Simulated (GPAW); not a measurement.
CuCl2: relaxation of cell and atoms with PBEsol+D3

The system is CuCl2.

```
Cu Cl
1.0
     4.52065    0.00000    0.00000
     0.00000    4.52065    0.00000
     0.00000    0.00000    4.31771
Cu Cl
1 2
Cartesian
  0.0000 0.0000 0.0000
  0.0000 2.2603 0.0000
  2.2603 0.0000 0.0000
```

Measurements of this composition are mostly on another form, of space group No. 12.

```json
{
  "Program": "GPAW 26.7.0",
  "Task": "relaxation of cell and atoms",
  "Functional": "PBEsol",
  "Dispersion": "D3",
  "Potentials or basis": "PAW data sets generated in the run's folder for this functional",
  "Cutoff": "600 eV",
  "Basis": "pw",
  "k mesh": "5 × 5 × 5",
  "Occupations": "fermi-dirac, width 0.05 eV",
  "Spin": "no spin polarisation",
  "Maxiter": "150",
  "Optimizer": "BFGS",
  "Fmax": "0.02 eV/Å",
  "Max steps": "60",
  "Convergence": "density=1e-05 forces=0.0001"
}
```

| Property | Result |
| --- | --- |
| Relaxed volume | 23.97 Å³/atom |
| Relaxed cell | a = 4.446 Å, b = 4.446 Å, c = 3.637 Å, α = 90.00°, β = 90.00°, γ = 90.00° |
| Space group after relaxing (to 0.05 Å) | P4/mmm (No. 123) |
| Energy gained by relaxing | 23.4 meV/atom |
| Ionic steps | 11 |
| Pressure after relaxing | 0.0 GPa |
| Band gap on the k mesh | none (metal or under the smearing width) |
| Dispersion energy per atom | -0.121 eV |

Stress tensor (GPa, compression positive):
```
 0.09  0.00  0.00
 0.00  0.09  0.00
 0.00  0.00 -0.06
```

Step by step:
| step | energy change (eV) | largest force (eV/Å) | pressure (GPa) | volume (Å³) |
| --- | --- | --- | --- | --- |
| 1 | 0.0000 | 0.0000 | -1.90 | 88.24 |
| 2 | -0.0056 | 0.0000 | -1.69 | 87.80 |
| 3 | -0.0222 | 0.0000 | -0.07 | 84.79 |
| 4 | -0.0227 | 0.0000 | -0.19 | 84.91 |
| 5 | -0.0240 | 0.0000 | -0.41 | 84.95 |
| 6 | -0.0271 | 0.0000 | -0.78 | 84.47 |
| 7 | -0.0346 | 0.0000 | -1.42 | 82.30 |
| 8 | -0.0447 | 0.0000 | -2.07 | 77.79 |
| 9 | -0.0518 | 0.0000 | -1.85 | 73.78 |
| 10 | -0.0670 | 0.0000 | -0.70 | 72.19 |
| 11 | -0.0701 | 0.0000 | 0.04 | 71.90 |

Final structure:
```
Cu Cl
1.0
     4.44642    0.00000    0.00000
     0.00000    4.44642    0.00000
     0.00000    0.00000    3.63664
Cu Cl
1 2
Direct
  0.00000 0.00000 0.00000
  0.00000 0.50000 0.00000
  0.50000 0.00000 0.00000
```

Levels at points of the mesh, in eV from the Fermi level:
| k point | band 11 | band 12 | band 13 | band 14 | band 15 | band 16 |
| --- | --- | --- | --- | --- | --- | --- |
| (0.00, 0.00, 0.00) | -0.88 | -0.88 | -0.61 | 2.26 | 6.47 | 9.33 |

It took 4.5 min on 1 thread of Arm Neoverse V1, on a shared host, peak memory 0.26 GiB.

Caveat: with this Cu data set, volumes or pressures lay over 1.5 % or 2 GPa off other programs in two to four cells of ten; the real-space grid changes only in steps as the cell moves; the volume moved by over 15 % at a fixed basis, so the end points are rough; an odd number of electrons without spin polarisation forces a metal; a magnetic or distorted state may lie lower; the run has no spin polarisation; semilocal functionals often make such compounds metallic where correlation or magnetic order opens a gap, which also shifts bond lengths. With open d or f shells a metallic result of PBEsol can be an artefact of self-interaction; +U or a hybrid may open a gap.
